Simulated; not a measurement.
## SnBi₃: what symmetry allows forces and stress to be

```yaml
crystal:
  lattice:
    - [0.00000, 3.95249, 3.95249]
    - [3.95249, 0.00000, 3.95249]
    - [3.95249, 3.95249, 0.00000]
  atoms:
    - { symbol: Sn, position: [0.00000, 0.00000, 0.00000] }
    - { symbol: Bi, position: [0.25000, 0.25000, 0.25000] }
    - { symbol: Bi, position: [0.75000, 0.75000, 0.75000] }
    - { symbol: Bi, position: [0.51139, 0.48861, 0.51139] }
```

Computed with an electronic-structure code, DFT PBE, scalar-relativistic, plane waves, PAW.

Plane waves to 420 eV, a k mesh through Γ of 8×8×8 on the computed 4-atom cell and Gaussian smearing (0.10 eV); no spin polarisation.

This distorted cell has space group I4mm, with 8 operations.

Problem. Without a calculation: in which directions can each atom feel a force?

Solution. A force must be left unchanged by every operation that keeps its atom in place, so it lies in the space that those operations leave fixed. Atoms that the group maps onto each other feel forces of one size.
```json
{"atom": "Sn1", "site symmetry": "4mm", "operations at the site": "8", "equivalent to atom": "1", "allowed force (Cartesian)": "along (0.00, 1.00, 0.00)"}
{"atom": "Bi2", "site symmetry": "2mm.", "operations at the site": "4", "equivalent to atom": "2", "allowed force (Cartesian)": "along (0.00, 1.00, 0.00)"}
{"atom": "Bi3", "site symmetry": "2mm.", "operations at the site": "4", "equivalent to atom": "2", "allowed force (Cartesian)": "along (0.00, 1.00, 0.00)"}
{"atom": "Bi4", "site symmetry": "4mm", "operations at the site": "8", "equivalent to atom": "4", "allowed force (Cartesian)": "along (0.00, 1.00, 0.00)"}
```

That leaves 3 independent force components of 12, tied by 1 condition that the forces sum to zero, so 2 remain. A relaxation in this cell that keeps the symmetry moves the atoms in these directions alone.

Problem. And the stress tensor?

Solution. It must be invariant under the point group, which leaves 2 independent components: yz, xz, xy vanish; xx = zz.

Problem. Do the computed values obey this?

Solution. Yes. Forces (eV/Å):
```
Sn1  0.000  0.131  0.000
Bi2  0.000  0.051  0.000
Bi3  0.000  0.051  0.000
Bi4  0.000 -0.234  0.000
```

Stress (GPa, compression positive, xx yy zz yz xz xy): 0.39 0.37 0.39 0.00 0.00 0.00. The program imposes the same operations on density, forces and stress, so this confirms the analysis and is no independent test of the calculation.

Spin–orbit coupling is left out, which can shift energies with elements as heavy as these.

Time and hardware: the PBE single point behind this (4 atoms in its input) needed 51 s of wall time on one thread (processor not recorded). Launch command: `dft run input.yaml --threads 1 --pin off --max-ram 1331MiB --backend cpu --events-out ev --progress --plain --runs-dir out`. The program was a development build.
